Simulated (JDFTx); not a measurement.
# Cu (Fm-3m) in JDFTx: notebook, part 3 of 3

JDFTx 1.7.0 (patched build).

## (5) Relaxation of cell and atoms, PBE

The input, Cu.in:

```
include Cu.lattice
coords-type Lattice
include Cu.ionpos

ion-species pseudo/Cu.upf
elec-cutoff 50
elec-ex-corr gga-PBE
kpoint-folding 10 10 10
elec-smearing Fermi 0.0018374661
elec-n-bands 15
electronic-SCF nIterations 100 energyDiffThreshold 1e-09
electronic-minimize nIterations 30 energyDiffThreshold 1e-7
forces-output-coords Cartesian
lattice-minimize nIterations 40 energyDiffThreshold 1e-6

dump-name run.$VAR
dump End Ecomponents EigStats BandEigs Kpoints Forces Stress
```

The input, Cu.lattice:

```
lattice \
    0.0000000000     3.4156799703     3.4156799703 \
    3.4156799703     0.0000000000     3.4156799703 \
    3.4156799703     3.4156799703     0.0000000000
```

The input, Cu.ionpos:

```
ion Cu     0.0000000000     0.0000000000     0.0000000000 1
```

Potentials or basis: SPMS-PBE-1.0 with smoothed tails.

Command:

```bash
$ jdftx -c 1 -i Cu.in -o Cu.out
```

Log:

```text
*************** JDFTx 1.7.0 (patched build) ***************

Input parsed successfully to the following command list (including defaults):
[... the input with its defaults ...]

---------- Setting up symmetries ----------

Found 48 point-group symmetries of the bravais lattice
Found 48 space-group symmetries with basis
Applied RMS atom displacement 0 bohrs to make symmetries exact.

---------- Initializing the Grid ----------
R =
[            0      3.41568      3.41568  ]
[      3.41568            0      3.41568  ]
[      3.41568      3.41568            0  ]
unit cell volume = 79.7006
G =
[  -0.919756   0.919756   0.919756  ]
[   0.919756  -0.919756   0.919756  ]
[   0.919756   0.919756  -0.919756  ]
Minimum fftbox size, Smin = [  32  32  32  ]
Chosen fftbox size, S = [  32  32  32  ]

---------- Exchange Correlation functional ----------
Initalized PBE GGA exchange.
Initalized PBE GGA correlation.

---------- Setting up pseudopotentials ----------
Width of ionic core gaussian charges (only for fluid interactions / plotting) set to 0

Reading pseudopotential file 'pseudo/Cu.upf':
  'Cu' pseudopotential, 'PBE' functional
  Generated using ONCVPSP code by D. R. Hamann
  19 valence electrons, 4 orbitals, 6 projectors, 1001 radial grid points, with lMax = 2
    3S    l: 0   occupation:  2.0   eigenvalue: -4.215292
    3P    l: 1   occupation:  6.0   eigenvalue: -2.651239
    3D    l: 2   occupation: 10.0   eigenvalue: -0.185165
    4S    l: 0   occupation:  1.0   eigenvalue: -0.169411
  Core radius for overlap checks: 1.83 bohrs.

Initialized 1 species with 1 total atoms.

Folded 1 k-points by 10x10x10 to 1000 k-points.

---------- Setting up k-points, bands, fillings ----------
Reduced to 47 k-points under symmetry.
Computing the number of bands and number of electrons
Calculating initial fillings.
nElectrons:  19.000000   nBands: 15   nStates: 47

----- Setting up reduced wavefunction bases (one per k-point) -----
average nbasis = 1346.357 , ideal nbasis = 1345.893

---------- Setting up ewald sum ----------
Optimum gaussian width for ewald sums = 1.741323 bohr.
Real space sum over 2197 unit cells with max indices [  6  6  6  ]
[... 32 lines left out ...]
	FillingsUpdate:  mu: +0.664115188  nElectrons: 19.000000
SCF: Cycle:  5   F: -179.239819072703568   dF: -3.394e-08   |Residual|: 4.505e-05   |deigs|: 2.342e-04
	FillingsUpdate:  mu: +0.664110561  nElectrons: 19.000000
[... 31 lines left out ...]
# Energy components:
   Eewald =     -121.1424389248120406
       EH =       50.6343784080362127
     Eloc =     -113.8694354148239825
      Enl =      -54.9072641045292045
      Exc =      -21.6616754016386395
 Exc_core =        3.3363244801141216
       KE =       78.3704771995433447
-------------------------------------
     Etot =     -179.2396337581101875
       TS =        0.0001853177978616
-------------------------------------
        F =     -179.2398190759080592

LatticeMinimize: Iter:   0  F: -179.239819075908059  |grad|_K:  2.056e-03

#--- Lowdin population analysis ---
# oxidation-state Cu +0.177

-------- Electronic minimization -----------
Will mix electronic density at each iteration.
	FillingsUpdate:  mu: +0.664110683  nElectrons: 19.000000
	FillingsUpdate:  mu: +0.663371248  nElectrons: 19.000000
SCF: Cycle:  0   F: -179.239823103970167   dF: -2.404e-07   |Residual|: 2.325e-04   |deigs|: 1.239e-04
	FillingsUpdate:  mu: +0.663422092  nElectrons: 19.000000
SCF: Cycle:  1   F: -179.239823157085794   dF: -5.312e-08   |Residual|: 4.880e-05   |deigs|: 1.436e-04
	FillingsUpdate:  mu: +0.663413690  nElectrons: 19.000000
SCF: Cycle:  2   F: -179.239823159307861   dF: -2.222e-09   |Residual|: 8.064e-06   |deigs|: 1.242e-04
	FillingsUpdate:  mu: +0.663414331  nElectrons: 19.000000
SCF: Cycle:  3   F: -179.239823159376556   dF: -6.870e-11   |Residual|: 2.871e-06   |deigs|: 8.807e-05
	FillingsUpdate:  mu: +0.663413891  nElectrons: 19.000000
SCF: Cycle:  4   F: -179.239823159396082   dF: -1.953e-11   |Residual|: 9.173e-07   |deigs|: 6.618e-05
SCF: Converged (|Delta E|<1.000000e-09 for 2 iters).

Setting wave functions to eigenvectors of Hamiltonian
LatticeMinimize: 	Wolfe criterion not satisfied: alpha: 1  (E-E0)/|gdotd0|: -0.965633  gdotd/gdotd0: 0.931686 (taking cubic step)

-------- Electronic minimization -----------
Will mix electronic density at each iteration.
	FillingsUpdate:  mu: +0.663413891  nElectrons: 19.000000
	FillingsUpdate:  mu: +0.661938446  nElectrons: 19.000000
SCF: Cycle:  0   F: -179.239830270920663   dF: -9.515e-07   |Residual|: 4.843e-04   |deigs|: 4.311e-05
	FillingsUpdate:  mu: +0.662043725  nElectrons: 19.000000
SCF: Cycle:  1   F: -179.239830485071906   dF: -2.142e-07   |Residual|: 1.170e-04   |deigs|: 1.635e-04
	FillingsUpdate:  mu: +0.662023379  nElectrons: 19.000000
SCF: Cycle:  2   F: -179.239830497966921   dF: -1.290e-08   |Residual|: 7.530e-06   |deigs|: 5.607e-05
	FillingsUpdate:  mu: +0.662022698  nElectrons: 19.000000
SCF: Cycle:  3   F: -179.239830498170335   dF: -2.034e-10   |Residual|: 2.465e-06   |deigs|: 1.997e-05
	FillingsUpdate:  mu: +0.662023027  nElectrons: 19.000000
SCF: Cycle:  4   F: -179.239830498210125   dF: -3.979e-11   |Residual|: 5.788e-07   |deigs|: 1.668e-05
SCF: Converged (|Delta E|<1.000000e-09 for 2 iters).
[... 197 lines left out ...]
# Energy components:
   Eewald =     -120.6288574388858450
       EH =       50.9681361003907512
     Eloc =     -114.7145647626848728
      Enl =      -54.9109152961424698
      Exc =      -21.6587348487232525
 Exc_core =        3.3363240311651539
       KE =       78.3689444589652595
-------------------------------------
     Etot =     -179.2396677559153204
       TS =        0.0001839627844726
-------------------------------------
        F =     -179.2398517186997822

LatticeMinimize: Iter:   4  F: -179.239851718699782  |grad|_K:  1.928e-06  alpha:  1.000e+00  linmin: -1.000e+00
LatticeMinimize: Converged (|Delta F|<1.000000e-06 for 2 iters).

#--- Lowdin population analysis ---
# oxidation-state Cu +0.176

Dumping 'run.eigStats' ...
	eMin: -3.479646 at state 0 ( [ +0.000000 +0.000000 +0.000000 ] spin 0 )
	HOMO: +0.652050 at state 10 ( [ +0.000000 +0.100000 +0.500000 ] spin 0 )
	mu  : +0.653457
	LUMO: +0.660851 at state 36 ( [ +0.100000 +0.300000 +0.500000 ] spin 0 )
	eMax: +1.858633 at state 26 ( [ +0.000000 +0.300000 -0.300000 ] spin 0 )
	HOMO-LUMO gap: +0.008801
	Optical gap  : +0.064375 at state 36 ( [ +0.100000 +0.300000 +0.500000 ] spin 0 )
Done!
[note: the HOMO, LUMO and gaps printed at the end count levels as full or empty at half filling, so they show a gap where a level is partly filled]
```

Hardware: 1 thread of AMD EPYC 7R43 (Zen 3), shared host.

Results:

```
Free energy                            : -4877.3648 eV
Relaxed volume                         : 11.96 Å³/atom
Relaxed cell                           : a = 2.567 Å, b = 2.567 Å, c = 2.567 Å, α = 60.00°, β = 60.00°, γ = 60.00°
Space group after relaxing (to 0.05 Å) : Fm-3m (No. 225)
Energy gained by relaxing              : 0.9 meV/atom
Ionic steps                            : 5
Pressure after relaxing                : 0.0 GPa
Band gap on the k mesh                 : none (metal or under the smearing width)
```

Step by step:
| step | energy change (eV) | largest force (eV/Å) | pressure (GPa) | volume (Å³) |
| --- | --- | --- | --- | --- |
| 1 | 0.0000 | 0.0000 | 1.89 | 11.81 |
| 2 | -0.0003 | 0.0000 | 1.51 | 11.84 |
| 3 | -0.0009 | 0.0000 | 0.09 | 11.95 |
| 4 | -0.0009 | 0.0000 | 0.01 | 11.96 |
| 5 | -0.0009 | 0.0000 | 0.00 | 11.96 |

Final structure:
```
CELL_PARAMETERS angstrom
0.00000 1.81519 1.81519
1.81519 0.00000 1.81519
1.81519 1.81519 0.00000
ATOMIC_POSITIONS crystal
Cu 0.00000 0.00000 0.00000
```

PBE usually gives volumes a little too large and moduli too small. Zero-point motion and thermal expansion aren't in these numbers.

## (6) Overview

```csv
potentials or basis,cutoff (eV),gap on the mesh (eV),pressure (GPa),relaxed volume (Å³/atom)
PseudoDojo-SR-PBE-0.5-standard with smoothed tails,1252,none,0.0,11.93
PseudoDojo-SR-PBE-0.5-stringent with smoothed tails,1415,none,0.0,11.94
SG15-PBE-1.2 with smoothed tails,1361,none,0.0,11.98
SPMS-PBE-1.0 with smoothed tails,1361,none,0.0,11.96
```

Alike in all rows: task relaxation of cell and atoms; level PBE; no spin polarisation; cell relaxed; k mesh 10 × 10 × 10; smearing fermi-dirac 0.05 eV.

Absolute energies hang on the potentials; compare differences alone.
